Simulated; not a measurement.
## AlN: which shells make which states

```
Al N
1.0
     3.11100    0.00000    0.00000
    -1.55550    2.69421    0.00000
     0.00000    0.00000    4.97800
Al N
2 2
Cartesian
  0.0000 1.7961 0.0000
  1.5555 0.8981 2.4890
  0.0000 1.7961 1.9165
  1.5555 0.8981 4.4055
```

Atom numbers follow the list: Al1, Al2, N3, N4.

The cell is COD entry 9008860, as deposited and not checked against the literature; nothing was relaxed.

Computed with an electronic-structure code, DFT, PBE, all-electron LAPW, scalar-relativistic.

Settings: a Γ-centred 11×11×6 k mesh, Fermi–Dirac smearing of 0.02 eV, basis error target 1 meV/atom, no spin polarisation.

Weights are projections on a minimal set of Löwdin-orthogonalised atomic shells, summed over atoms of an element; the rest lies outside that basis, and weights on diffuse cation s shells are inflated where empty shells are missing from it. Energies are in eV from the valence-band top.

Points: L (0.500, 0.000, 0.500), M (0.500, 0.000, 0.000).

```
            state                          character
L, -12.90 eV (×2)   N 2s 69 %, Al 3p 24 %, Al 3s 5 %
 L, -5.67 eV (×2)  N 2p 63 %, Al 3s 22 %, Al 3p 14 %
 L, -1.54 eV (×2)                                  ?
 L, -1.39 eV (×2)              N 2p 85 %, Al 3p 10 %
     M, -13.28 eV                                  ?
     M, -12.58 eV              N 2s 74 %, Al 3p 25 %
      M, -5.52 eV                                  ?
      M, -4.24 eV   N 2p 70 %, Al 3s 19 %, Al 3p 7 %
      M, -3.38 eV   N 2p 71 %, Al 3p 20 %, Al 3s 8 %
      M, -2.17 eV                                  ?
      M, -1.80 eV              N 2p 75 %, Al 3p 20 %
      M, -0.77 eV               N 2p 91 %, Al 3p 7 %
```

Problem. What belongs in the row "M, -5.52 eV", column "character"?

Solution. N 2p 57 %, Al 3p 23 %, Al 3s 15 %.

Problem. Give the missing entry: row "L, -1.54 eV (×2)", column "character".

Solution. N 2p 83 %, Al 3p 17 %.

Problem. Fill in "character" for the row "M, -2.17 eV".

Solution. N 2p 78 %, Al 3p 22 %.

Problem. Give the missing entry: row "M, -13.28 eV", column "character".

Solution. N 2s 65 %, Al 3p 22 %, Al 3s 11 %.

Cost: the run behind this (4 atoms in its input) needed 31 s on one thread (processor not recorded). The command was `dft run input.yaml --threads 1 --pin off --max-ram 3072MiB --backend cpu --events-out ev --progress --plain --runs-dir out`. The program was a development build.
